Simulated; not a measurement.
Computed with DFT PBE, scalar-relativistic, plane waves, PAW. Settings: cutoff 420 eV, Γ-centred meshes spaced at most about 0.3 Å⁻¹, and about 0.25 Å⁻¹ or finer for metals (2π included), Gaussian smearing. No spin polarisation.

Temperature and zero-point effects are left out.

Task: Order these relaxed structures of Te₂Pd₃ by energy, lowest first, with the energy over the lowest of them.
A.

```
Te Pd
1.0
     1.96604   -6.40931    0.00000
     1.96604    6.40931    0.00000
     0.00000    0.00000    8.00951
Te Pd
4 6
Direct
  0.00000 0.00000 0.50000
  0.00000 0.00000 0.00000
  0.74252 0.25748 0.25000
  0.25748 0.74252 0.75000
  0.53395 0.46604 0.25000
  0.46604 0.53395 0.75000
  0.66278 0.33722 0.56671
  0.33722 0.66278 0.43328
  0.33722 0.66278 0.06671
  0.66278 0.33722 0.93329
```

B.

```
Te Pd
1.0
    -2.64161    2.64161    4.22978
     2.64161   -2.64161    4.22978
     2.64161    2.64161   -4.22978
Te Pd
2 3
Direct
  0.80806 0.80806 0.00000
  0.19194 0.19194 0.00000
  0.75000 0.25000 0.50000
  0.25000 0.75000 0.50000
  0.50000 0.50000 0.00000
```

C.

```
Te Pd
1.0
     5.03300    0.00000    0.00000
    -2.51650    4.35871    0.00000
     0.00000    0.00000    5.26120
Te Pd
2 3
Direct
  0.33333 0.66667 0.50000
  0.66667 0.33333 0.50000
  0.00000 0.00000 0.00000
  0.33333 0.66667 0.00000
  0.66667 0.33333 0.00000
```

D.

```
Te Pd
1.0
     5.16721    0.00000    0.00000
    -2.58360    4.47493    0.00000
     0.00000    0.00000    6.23620
Te Pd
2 3
Direct
  0.00000 0.00000 0.25046
  0.00000 0.00000 0.74954
  0.50000 0.00000 0.50000
  0.00000 0.50000 0.50000
  0.50000 0.50000 0.50000
```

Result: A (0 meV/atom), B (341 meV/atom), D (571 meV/atom), C (586 meV/atom). Forms: A Cmcm; B I4/mmm; D P6/mmm; C P6/mmm. Counting Te atoms around Pd (those within 1.25 times the shortest such distance or 1.15 times the sum of covalent radii; the shortest distance is added where it exceeds 1.18 times the sum of covalent radii; a slash parts the counts of unlike sites): A has Pd 5; B has Pd 2/4; D has Pd 4; C has Pd 2/12 from 3.9 Å. C holds Te–Te nets (shortest 2.91 Å) (bonds between like non-metal atoms; other contacts aren't counted). Origin: A, reached from a Materials Project cell; B, C and D, invented.

For metals, differences of a few meV/atom aren't resolved. Spin–orbit coupling, which can matter for Te, is left out. Cells relaxed within their symmetry can be saddle points. Some structure types and database cells were kept out of the candidates from the start, so a known form may be missing.
